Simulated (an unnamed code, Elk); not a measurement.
**Spin–orbit splittings in CdS**

```
Cd S
1.0
     0.00000    2.94295    2.94295
     2.94295    0.00000    2.94295
     2.94295    2.94295    0.00000
Cd S
1 1
Direct
  0.00000 0.00000 0.00000
  0.75000 0.75000 0.75000
```

Atoms are numbered in the order listed.

The conventional cell has a = 5.886 Å, b = 5.886 Å, c = 5.886 Å, α = 90.00°, β = 90.00°, γ = 90.00°. Cd (atom 1) has 4 S at 2.55 Å as nearest neighbours. S (atom 2) has 4 Cd at 2.55 Å as nearest neighbours.

The cell is the one relaxed in the Materials Project (mp-2469), not relaxed further here; entries there can be hypothetical.

Levels of theory: DFT, PBE, all-electron APW+lo, Dirac cores, scalar-relativistic bands (Elk 11.2.3 with local patches); DFT, PBE, all-electron APW+lo, Dirac cores, scalar-relativistic bands with second-variational spin-orbit coupling (Elk 11.2.3 with local patches).

Settings: a Γ-centred 7×7×7 k mesh, Fermi–Dirac smearing of 0.0272 eV, R·Kmax = 8 on the mean sphere radius, lmax = 10, no spin polarisation; local orbitals for empty d or f shells were added to the species files; the unnamed code's LAPW agrees with Elk's plain run of this crystal within 0.15 eV in the gap (where the two part, Elk's levels and gaps are left out).

Levels between -6 and 4 eV, each run counted from its own valence-band top. Scalar levels are listed once for both spins; with the coupling every spinor state is counted. Levels near the edges of the range can cross them.

Q: At Γ (0.000, 0.000, 0.000) the scalar-relativistic levels are 0.00 (×3), 1.08. What are they with spin–orbit coupling?

A: -0.04 (×2), 0.00 (×4), 1.06 (×2).

Q: At W (-0.500, -0.250, 0.250) the scalar-relativistic levels are -3.77, -2.14, -2.09. What are they with spin–orbit coupling?

A: -3.80, -3.77, -2.20, -2.12, -2.11, -2.09.

Q: At U (-0.375, -0.375, 0.250) the scalar-relativistic levels are -3.80, -2.41, -1.45. What are they with spin–orbit coupling?

A: -3.84, -3.80, -2.45, -2.40, -1.47, -1.46.

Q: Without the coupling the gap is 1.08 eV, direct at Γ. And with it?

A: 1.06 eV, direct at Γ.

Wall-clock times with 2 atoms in the input: unnamed code, 16 s on one thread (processor not recorded). Some hosts were shared, so the times are rough. The unnamed code was a development build.
